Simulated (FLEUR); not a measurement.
# YN (Fm-3m) in FLEUR: notebook, part 2 of 2

FLEUR MaX-R8.1 (patched build s14). Earlier steps stand in the parts before.

**3. Equation of state, LDA (Wigner correlation), spin-orbit coupling, no magnetisation, 13.63 Å³/atom (volume scaled by 0.94)**

Changes to inp.xml since step 2:

```diff
@@ -6,6 +6,6 @@
    <calculationSetup>
-      <cutoffs Kmax="2.8" Gmax="12.7" GmaxXC="12.7" numbands="all"/>
-      <scfLoop itmax="80" minDistance="0.00001" maxIterBroyd="15" imix="Anderson" alpha="0.05" precondParam="0.0" spinf="2.0"/>
+      <cutoffs Kmax="4.17" Gmax="12.9" GmaxXC="12.9" numbands="all"/>
+      <scfLoop itmax="60" minDistance="0.00001" maxIterBroyd="15" imix="Anderson" alpha="0.05" precondParam="0.0" spinf="2.0"/>
       <coreElectrons ctail="T" frcor="F" kcrel="0" coretail_lmax="0"/>
-      <xcFunctional name="pbe" relativisticCorrections="F"/>
+      <xcFunctional name="wign" relativisticCorrections="F"/>
       <magnetism jspins="1"/>
@@ -17,3 +17,3 @@
    <cell>
-      <bzIntegration valenceElectrons="16.0" mode="gauss" fermiSmearingEnergy="0.00073499">
+      <bzIntegration valenceElectrons="16.0" mode="hist" fermiSmearingEnergy="0.00734986">
          <kPointListSelection listName="default-1"/>
@@ -24,7 +24,7 @@
       <xi:include xmlns:xi="http://www.w3.org/2001/XInclude" href="sym.xml"> </xi:include>
-      <bulkLattice scale="1.0">
+      <bulkLattice scale="0.9795861087">
          <bravaisMatrix>
-            <row-1>    0.0000000000000000     4.5458179371751894     4.5458179371751894</row-1>
-            <row-2>    4.5458179371751894     0.0000000000000000     4.5458179371751894</row-2>
-            <row-3>    4.5458179371751894     4.5458179371751894     0.0000000000000000</row-3>
+            <row-1>    0.0000000000000000     4.6080971548370995     4.6080971548370995</row-1>
+            <row-2>    4.6080971548370995     0.0000000000000000     4.6080971548370995</row-2>
+            <row-3>    4.6080971548370995     4.6080971548370995     0.0000000000000000</row-3>
          </bravaisMatrix>
@@ -34,3 +34,3 @@
       <species name="Yttrium (Y)" element="Y" atomicNumber="39">
-         <mtSphere radius="2.55" gridPoints="843" logIncrement="0.015"/>
+         <mtSphere radius="2.51" gridPoints="857" logIncrement="0.015"/>
          <atomicCutoffs lmax="10" lnonsphr="8"/>
@@ -50,3 +50,3 @@
       <species name="Nitrogen (N)" element="N" atomicNumber="7">
-         <mtSphere radius="1.66" gridPoints="549" logIncrement="0.019"/>
+         <mtSphere radius="1.63" gridPoints="555" logIncrement="0.019"/>
          <atomicCutoffs lmax="7" lnonsphr="5"/>
```

Potentials or basis: all-electron, FLAPW.

Command:

```sh
inpgen -f crystal.txt -profile fastHighL
# inp.xml edited to the form shown
fleur
```

The log of the run:

```text
Welcome to FLEUR        (www.flapw.de)
      MaX-Release 8.1          (www.max-centre.eu)

 ========== k-point set info ==========
 Selected k-point list: default-1
 k-point list type: mesh
 6 x 6 x 6
 Number of k points: 36

 ------------Calculation Setup---------------------------
 Number of OMP-threads    :            1
 Number of basis functions:          303
 Approximate size of matrices (H+S) per k-point:         0.001 GB
 --------------------------------------------------------
 Iteration:     1   Distance:      24.88782131 me/bohr^3
 Iteration:     2   Distance:      20.46821731 me/bohr^3
 Iteration:     3   Distance:       6.41444138 me/bohr^3
 Iteration:     4   Distance:       7.67799089 me/bohr^3
 Iteration:     5   Distance:       0.85013738 me/bohr^3
 Iteration:     6   Distance:       0.74747932 me/bohr^3
 Iteration:     7   Distance:       0.18775190 me/bohr^3
 Iteration:     8   Distance:       0.03168571 me/bohr^3
 Iteration:     9   Distance:       0.01518790 me/bohr^3
 Iteration:    10   Distance:       0.00416059 me/bohr^3
 Iteration:    11   Distance:       0.00641850 me/bohr^3
 Iteration:    12   Distance:       0.00016113 me/bohr^3
 Iteration:    13   Distance:       0.00035481 me/bohr^3
 Iteration:    14   Distance:       0.00001327 me/bohr^3
 Iteration:    15   Distance:       0.00000030 me/bohr^3

 ********************************************************************
 Run finished successfully
 Stop message:
   all done
 ********************************************************************
```

out.xml (last iteration):

```text
<iteration numberForCurrentRun="   15" overallNumber="   15">
         <energyParameters units="Htr">
            <atomicEP atomType="1" spin="1" branch="5s" branchLowest="-1.00" branchHighest="2.74" value="0.3085730110"/>
            <atomicEP atomType="1" spin="1" branch="5p" branchLowest="-0.19" branchHighest="3.40" value="0.4165892161"/>
            <atomicEP atomType="1" spin="1" branch="4d" branchLowest="-4.85" branchHighest="1.11" value="0.4376426898"/>
            <atomicEP atomType="1" spin="1" branch="4f" branchLowest="-9.99" branchHighest="2.41" value="0.6521629945"/>
            <loAtomicEP atomType="1" spin="1" branch="4s" branchLowest="-12.80" branchHighest="-1.00" value="-1.0825969291"/>
            <loAtomicEP atomType="1" spin="1" branch="4p" branchLowest="-9.80" branchHighest="-0.19" value="-0.3598644934"/>
            <loAtomicEP atomType="1" spin="1" branch="4p" branchLowest="-9.80" branchHighest="-0.19" value="-0.3598644934"/>
            <loAtomicEP atomType="1" spin="1" branch="4d" branchLowest="-4.85" branchHighest="1.11" value="0.4371189422"/>
            <loAtomicEP atomType="1" spin="1" branch="4f" branchLowest="-9.99" branchHighest="2.41" value="0.6521612826"/>
            <atomicEP atomType="2" spin="1" branch="2s" branchLowest="-13.24" branchHighest="0.94" value="-0.1030227817"/>
            <atomicEP atomType="2" spin="1" branch="2p" branchLowest="-9.99" branchHighest="1.23" value="0.2355346814"/>
            <atomicEP atomType="2" spin="1" branch="3d" branchLowest="-9.99" branchHighest="4.78" value="0.5084820454"/>
            <atomicEP atomType="2" spin="1" branch="4f" branchLowest="-9.99" branchHighest="8.09" value="0.6690896275"/>
            <loAtomicEP atomType="2" spin="1" branch="2s" branchLowest="-13.24" branchHighest="0.94" value="-0.1030227817"/>
            <loAtomicEP atomType="2" spin="1" branch="2p" branchLowest="-9.99" branchHighest="1.23" value="0.2354421138"/>
            <loAtomicEP atomType="2" spin="1" branch="3d" branchLowest="-9.99" branchHighest="4.78" value="0.5084809420"/>
         </energyParameters>
         <eigenvalues>
            <eigenvaluesAt spin="1" ikpt="1" k_x="0.00000000" k_y="0.00000000" k_z="0.00000000">
                      -1.0887974042       -1.0887974042       -0.3774192809       -0.3774192809       -0.3238997084
                      -0.3238997084       -0.3238997068       -0.3238997068       -0.0866049180       -0.0866049180
                       0.3842789322        0.3842789322        0.3865934204        0.3865934204        0.3865934228
                       0.3865934228        0.5012882524        0.5012882524        0.5012882679        0.5012882679
                       0.5032202462        0.5032202462        0.5605508550        0.5605508550        0.5846523603
                       0.5846523603        0.5846523688        0.5846523688        0.7837765337        0.7837765337
                       1.2960235706        1.2960235706        1.2960235888        1.2960235888        1.2997576619
                       1.2997576619        1.3075746965        1.3075746965        1.3123173517        1.3123173517
                       1.3123174187        1.3123174187        1.4511627068        1.4511627068        1.4794266670
                       1.4794266670        1.4794267090        1.4794267090        1.5204487589        1.5204487589
                       1.5204487592        1.5204487592
            </eigenvaluesAt>
            <eigenvaluesAt spin="1" ikpt="2" k_x="0.00000000" k_y="0.00000000" k_z="0.16666667">
                      -1.0872412893       -1.0872412893       -0.3835439249       -0.3835439249       -0.3349771811
                      -0.3349771811       -0.3249301030       -0.3249301030       -0.0655814474       -0.0655814474
                       0.3314842005        0.3314842005        0.3533445038        0.3533445038        0.3541039972
[... 20 lines left out ...]
                       1.5388589464        1.5388589464
            </eigenvaluesAt>
            <eigenvaluesAt spin="1" ikpt="4" k_x="0.00000000" k_y="0.00000000" k_z="0.50000000">
                      -1.0824639611       -1.0824639611       -0.4084899488       -0.4084899488       -0.3525012954
                      -0.3525012954       -0.3279404977       -0.3279404977       -0.0065627232       -0.0065627232
                       0.2258434556        0.2258434556        0.2950138470        0.2950138470        0.2951173652
                       0.2951173652        0.6074625671        0.6074625671        0.6351725239        0.6351725239
                       0.6366581544        0.6366581544        0.6445147285        0.6445147285        0.7922599885
                       0.7922599885        0.7933714088        0.7933714088        0.8998232307        0.8998232307
                       0.9051524280        0.9051524280        0.9359691620        0.9359691620        1.1499701512
                       1.1499701512        1.2499349508        1.2499349508        1.2565204436        1.2565204436
                       1.2622747601        1.2622747601        1.4268343288        1.4268343288        1.4477919842
                       1.4477919842        1.4519392136        1.4519392136        1.5545147452        1.5545147452
                       1.5615966863        1.5615966863
            </eigenvaluesAt>
         </eigenvalues>
         <bandgap value="0.0386808113" units="eV"/>
         <sumValenceSingleParticleEnergies value="-2.5374012044" units="Htr"/>
         <FermiEnergy value="0.3912134648" units="Htr"/>
         <valenceDensity>
            <mtCharges spin="1">
               <mtCharge atomType="1" total="8.8672176" s="2.1037688" p="5.9193680" d="0.7743233" f="0.0565952"/>
               <mtCharge atomType="2" total="3.9811239" s="1.3368226" p="2.6360769" d="0.0069691" f="0.0010572"/>
            </mtCharges>
            <spinDependentCharge spin="1" total="16.0000000" interstitial="3.1516585" mtSpheres="12.8483415"/>
            <totalCharge value="16.0000000000"/>
         </valenceDensity>
         <coreStates atomType="     1" atomicNumber=" 39" spin="1" kinEnergy="   3429.1071858006" eigValSum="  -1986.1261718652" lostElectrons=" 0.000017">
            <state n="1" l="0" j="0.5" energy="-617.9318184833" weight="1.0000000000"/>
            <state n="2" l="0" j="0.5" energy="-84.0647810498" weight="1.0000000000"/>
            <state n="2" l="1" j="0.5" energy="-76.7329032923" weight="1.0000000000"/>
            <state n="2" l="1" j="1.5" energy="-73.9179494114" weight="2.0000000000"/>
            <state n="3" l="0" j="0.5" energy="-12.8019508914" weight="1.0000000000"/>
            <state n="3" l="1" j="0.5" energy="-10.1049421916" weight="1.0000000000"/>
            <state n="3" l="1" j="1.5" energy="-9.6643998530" weight="2.0000000000"/>
            <state n="3" l="2" j="1.5" energy="-4.8996719974" weight="2.0000000000"/>
            <state n="3" l="2" j="2.5" energy="-4.8208825002" weight="3.0000000000"/>
         </coreStates>
         <coreStates atomType="     2" atomicNumber="  7" spin="1" kinEnergy="     43.5299005005" eigValSum="    -26.4716815707" lostElectrons=" 0.000001">
            <state n="1" l="0" j="0.5" energy="-13.2358407854" weight="1.0000000000"/>
         </coreStates>
         <allElectronCharges>
            <spinDependentCharge spin="1" total="46.0000000" interstitial="3.1516771" mtSpheres="42.8483229"/>
            <totalCharge value="45.9999999970"/>
         </allElectronCharges>
         <totalEnergy                                    value="    -3434.8248442364" units="Htr">
            <sumOfEigenvalues                            value="    -2015.1352546403">
               <coreElectrons value="-2012.5978534359"/>
               <valenceElectrons value="-2.5374012044"/>
            </sumOfEigenvalues>
            <densityCoulombPotentialIntegral value="-5409.5331777129"/>
            <densityEffectivePotentialIntegral value="-5556.5251171632"/>
            <chargeDenXCDenIntegral value="-110.8153643192"/>
            <FockExchangeEnergyValence value="0.0000000000"/>
            <FockExchangeEnergyCore value="0.0000000000"/>
            <atomTypeDependentContributions atomType="1">
               <electronNucleiInteractionDifferentMTs value="4071.5841865709"/>
               <MadelungTerm value="-22.8185310796"/>
            </atomTypeDependentContributions>
            <atomTypeDependentContributions atomType="2">
               <electronNucleiInteractionDifferentMTs value="62.7477339809"/>
               <MadelungTerm value="-3.4823019522"/>
            </atomTypeDependentContributions>
            <tkbTimesEntropy value="0.0010697522"/>
            <freeEnergy value="-3434.8259139886"/>
            <extrapolationTo0K value="-3434.8253791125"/>
         </totalEnergy>
         <densityConvergence units="me/bohr^3">
            <chargeDensity spin="1" distance="0.0000003050"/>
         </densityConvergence>
      </iteration>
```

It took 84 s on 1 thread of Intel Xeon Platinum 8375C at 2.90GHz (Ice Lake), shared host; peak memory 0.1 GiB.

Results:

| Item | Value |
| --- | --- |
| Free energy | -93466.3746 eV |
| Band gap on the k mesh | none (metal or under the smearing width) |
| Valence electrons inside the program's atomic spheres | Y 8.87; N 3.98 (radii Y 2.51, N 1.63 bohr) |

Caveat: the k mesh is coarse (spacing up to 0.38 Å⁻¹), so the values aren't converged.

**4. Equation of state, LDA (Wigner correlation), spin-orbit coupling, no magnetisation, 13.92 Å³/atom (volume scaled by 0.96)**

Changes to inp.xml since step 3:

```diff
@@ -24,3 +24,3 @@
       <xi:include xmlns:xi="http://www.w3.org/2001/XInclude" href="sym.xml"> </xi:include>
-      <bulkLattice scale="0.9795861087">
+      <bulkLattice scale="0.9864848297">
          <bravaisMatrix>
```

Command:

```sh
inpgen -f crystal.txt -profile fastHighL
# inp.xml edited to the form shown
fleur
```

It took 94 s on 1 thread of Intel Xeon Platinum 8375C at 2.90GHz (Ice Lake), shared host; peak memory 0.11 GiB.

The run converged. Its results:

- Free energy: -93466.4061 eV
- Band gap on the k mesh: none (metal or under the smearing width)
- Valence electrons inside the program's atomic spheres: Y 8.83; N 3.97 (radii Y 2.51, N 1.63 bohr)

Caveat: the k mesh is coarse (spacing up to 0.38 Å⁻¹), so the values aren't converged.

**5. Equation of state, LDA (Wigner correlation), spin-orbit coupling, no magnetisation, 14.50 Å³/atom**

Changes to inp.xml since step 4:

```diff
@@ -24,3 +24,3 @@
       <xi:include xmlns:xi="http://www.w3.org/2001/XInclude" href="sym.xml"> </xi:include>
-      <bulkLattice scale="0.9864848297">
+      <bulkLattice scale="1.0000000000">
          <bravaisMatrix>
```

Command:

```sh
inpgen -f crystal.txt -profile fastHighL
# inp.xml edited to the form shown
fleur
```

Run time: 89 s. Hardware: 1 thread of Intel Xeon Platinum 8375C at 2.90GHz (Ice Lake), shared host; peak memory 0.11 GiB.

Results (log left out):

```
Free energy                                           : -93466.4236 eV
Band gap on the k mesh                                : none (metal or under the smearing width)
Valence electrons inside the program's atomic spheres : Y 8.77; N 3.94 (radii Y 2.51, N 1.63 bohr)
```

Caveat: the k mesh is coarse (spacing up to 0.37 Å⁻¹), so the values aren't converged.

**6. Equation of state, LDA (Wigner correlation), spin-orbit coupling, no magnetisation, 15.08 Å³/atom (volume scaled by 1.04)**

Changes to inp.xml since step 5:

```diff
@@ -24,3 +24,3 @@
       <xi:include xmlns:xi="http://www.w3.org/2001/XInclude" href="sym.xml"> </xi:include>
-      <bulkLattice scale="1.0000000000">
+      <bulkLattice scale="1.0131594038">
          <bravaisMatrix>
```

Potentials or basis: all-electron, FLAPW.

Command:

```sh
inpgen -f crystal.txt -profile fastHighL
# inp.xml edited to the form shown
fleur
```

Run time: 1.7 min. Hardware: 1 thread of Intel Xeon Platinum 8375C at 2.90GHz (Ice Lake), shared host; peak memory 0.11 GiB.

It converged, with:

```yaml
Free_energy: -93466.3954 eV
Band_gap_on_the_k_mesh: none (metal or under the smearing width)
Valence_electrons_inside_the_program's_atomic_spheres: Y 8.72; N 3.91 (radii Y 2.51, N 1.63 bohr)
```

Caveat: the k mesh is coarse (spacing up to 0.37 Å⁻¹), so the values aren't converged.

**7. Equation of state, LDA (Wigner correlation), spin-orbit coupling, no magnetisation, 15.37 Å³/atom (volume scaled by 1.06)**

Changes to inp.xml since step 6:

```diff
@@ -24,3 +24,3 @@
       <xi:include xmlns:xi="http://www.w3.org/2001/XInclude" href="sym.xml"> </xi:include>
-      <bulkLattice scale="1.0131594038">
+      <bulkLattice scale="1.0196128224">
          <bravaisMatrix>
```

Command:

```sh
inpgen -f crystal.txt -profile fastHighL
# inp.xml edited to the form shown
fleur
```

Run time: 2.1 min. Hardware: 1 thread of Intel Xeon Platinum 8375C at 2.90GHz (Ice Lake), shared host; peak memory 0.11 GiB.

The run converged. Its results:

```
Free energy                                           : -93466.3649 eV
Band gap on the k mesh                                : none (metal or under the smearing width)
Valence electrons inside the program's atomic spheres : Y 8.69; N 3.90 (radii Y 2.51, N 1.63 bohr)
```

Caveat: the k mesh is coarse (spacing up to 0.36 Å⁻¹), so the values aren't converged.

**8. Equation of state, LDA (Wigner correlation), spin-orbit coupling, no magnetisation**

Potentials or basis: all-electron, FLAPW.

No new run: the results of the series are fitted here.

What came out:

```yaml
Equilibrium_volume: 14.42 Å³/atom
Bulk_modulus: 169 GPa
Pressure_derivative_of_the_bulk_modulus: "4.3 (rough: it moves with the points fitted)"
```

Energy against volume, from the lowest point:
```csv
volume (Å³/atom),energy (meV/atom)
13.630,24.46
13.920,8.75
14.500,0.00
15.080,14.06
15.370,29.31
```

Caveat: the k mesh is coarse (spacing up to 0.37 Å⁻¹), so the values aren't converged. Zero-point motion and thermal expansion aren't in these numbers.
